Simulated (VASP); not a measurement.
A calculation with VASP 6.6.1 of HoCd (ASE script, structure by space group and Wyckoff sites):

run.py

```python
from ase.calculators.vasp import Vasp
from ase.dft.bandgap import bandgap
from ase.spacegroup import crystal

atoms = crystal(
    ['Ho', 'Cd'],
    basis=[[0.5, 0.5, 0.5], [0.0, 0.0, 0.0]],
    spacegroup=221,
    setting=1,
    cellpar=[3.70492455, 3.70492455, 3.70492455, 90.0, 90.0, 90.0],
    primitive_cell=True,
)
atoms.set_initial_magnetic_moments([4.0, 0.0])
calc = Vasp(
    directory='calc',
    xc='pbesol',
    pp='PBE',
    setups={'base': 'minimal', 'Ho': '_3'},
    prec='Accurate',
    encut=600,
    ediff=1e-06,
    ismear=0,
    sigma=0.02,
    lreal=False,
    lasph=True,
    nelm=150,
    algo='Fast',
    isif=2,
    lwave=False,
    lcharg=False,
    ispin=2,
    lorbit=11,
    lmaxmix=6,
    kpts=[7, 7, 7],
    gamma=True,
    nbands=22,
)
atoms.calc = calc

print('energy (eV):', atoms.get_potential_energy())
print('free energy (eV):', atoms.get_potential_energy(force_consistent=True))
print('forces (eV/A):')
print(atoms.get_forces())
print('stress (eV/A^3, Voigt):', atoms.get_stress())
print('Fermi level (eV):', calc.get_fermi_level())
print('moment (muB):', atoms.get_magnetic_moment())
print('site moments (muB):', atoms.get_magnetic_moments())
gap, top, bottom = bandgap(calc)
print('band gap (eV):', gap, 'from (spin, k, band)', top, 'to', bottom)
```

Potentials or basis: VASP PAW PBE potentials, release 64 (Ho_3, Cd), 4f in core.

Run with:

```console
$ python run.py
```

The cell comes from a database or a generator and needn't be the stable form of this composition.

Task: Write the same calculation in another form: native input, structure from a POSCAR.

Result: As run:

INCAR

```
PREC = Accurate ; ENCUT = 600
EDIFF = 1E-6 ; ISMEAR = 0
SIGMA = 0.02 ; LREAL = False
LASPH = True ; NELM = 120
ALGO = Fast ; ISIF = 2
LWAVE = False ; LCHARG = True
ISPIN = 2 ; MAGMOM = 4 0
LORBIT = 11 ; LMAXMIX = 6
GGA = PS ; LELF = True
LVHAR = True ; NBANDS = 22
```

The input KPOINTS:

```
regular mesh
0
Gamma
  7 7 7
```

Contents of POSCAR:

```
HoCd
1.0
    3.7049245500      0.0000000000      0.0000000000
    0.0000000000      3.7049245500      0.0000000000
    0.0000000000      0.0000000000      3.7049245500
Ho Cd
1 1
Cartesian
    1.8524622750      1.8524622750      1.8524622750
    0.0000000000      0.0000000000      0.0000000000
```

Potentials or basis: VASP PAW PBE potentials, release 64 (Ho_3, Cd), 4f in core.

Launch:

```sh
$ cat potpaw_PBE.64/Ho_3/POTCAR potpaw_PBE.64/Cd/POTCAR > POTCAR
$ mpirun -np 1 vasp_std > vasp.out
```

Both were run:

|  | ASE script, structure by space group and Wyckoff sites | native input, structure from a POSCAR |
| --- | --- | --- |
| Pressure | -2.2 GPa | -2.2 GPa |
| Band gap on the k mesh | none (metal or under the smearing width) | none (metal or under the smearing width) |
| Net moment | -0.05 μB per cell | -0.05 μB per cell |
| Site moments | Ho -0.03; Cd -0.00 μB | Ho -0.03; Cd -0.00 μB |
| Valence electrons inside the program's atomic spheres | Ho 7.94; Cd 10.39 | Ho 7.94; Cd 10.39 |

Keys that steer only the numerical path or the files written may differ.

Caveat: the magnetic or orbital state may not be the lowest; the PAW data sets were made with another functional, which shifts forces and pressure a little; spin-orbit coupling is left out, which moves the levels of the heavy elements; the 4f electrons are frozen in the core as for a trivalent ion, so they carry no moment and show no levels.

Timing: of two timed runs behind this (PBEsol single point; inputs of 2 atoms), the shorter took 60 s of wall time and the longer 62 s, on one MPI rank of Intel Xeon Platinum 8488C (Sapphire Rapids). The hosts were shared, so the times are rough.
